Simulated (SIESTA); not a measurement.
BaBrF:

```xyz
6
Lattice="4.5080 0.0000 0.0000 0.0000 4.5080 0.0000 0.0000 0.0000 7.4410" Properties=species:S:1:pos:R:3 pbc="T T T"
Ba    0.0000    2.2540    6.0190
Ba    2.2540    0.0000    1.4220
Br    0.0000    2.2540    2.6066
Br    2.2540    0.0000    4.8344
F     2.2540    2.2540    0.0000
F     0.0000    0.0000    0.0000
```

Base run:

```yaml
Program: SIESTA 5.4.2
Functional: PBEsol
Potentials_or_basis: PseudoDojo 0.4 standard (PBEsol files)
Basis: DZP (energy shift 0.003 Ry; two zetas on semicore shells; d shell added on Ba)
Grid_cutoff: 800 Ry
Energy_shift: 0.003 Ry
k_mesh: 6 × 6 × 4
Occupations: fermi-dirac, width 0.05 eV
Spin: no spin polarisation
```

Its results: band gap on the k mesh 5.08 eV, direct; pressure -0.8 GPa; largest force 0.026 eV/Å.

After a change of settings the same cell gave: band gap on the k mesh 5.13 eV, direct; pressure 0.5 GPa; largest force 0.147 eV/Å. Which change was it?
A. functional from PBEsol to AM05
B. functional from PBEsol to BLYP; potentials or basis from PseudoDojo 0.4 standard (PBEsol files) to PseudoDojo 0.4 standard (PBE files)
C. functional from PBEsol to LDA; potentials or basis from PseudoDojo 0.4 standard (PBEsol files) to PseudoDojo 0.4 standard (LDA files)

A.

Caveats: this set's barium file shifts pressures by up to 1 GPa against other sets; spin-orbit coupling is left out, which moves the levels of the heavy elements; the basis of atomic orbitals isn't converged, which shifts pressures, moduli and gaps; the potentials were made for another functional, which shifts forces and pressure (some runs).

Run times: 5 timed runs behind this (inputs of 6 atoms) needed 72 s to 4.3 min of wall time each (median 2 min), on one thread of AMD EPYC 7R43 (Zen 3) or Intel Xeon 6975P-C (Granite Rapids). Of these: LDA band structure, 72 s; PBEsol band structure, 77 s; BLYP band structure, 2 min; AM05 band structure, 3.6 min. Launch command of the longest: `siesta < BaBrF.fdf > BaBrF.out 2>&1`. The times give a sense of scale, and aren't a controlled comparison. The hosts were shared with other jobs, which can slow a run.
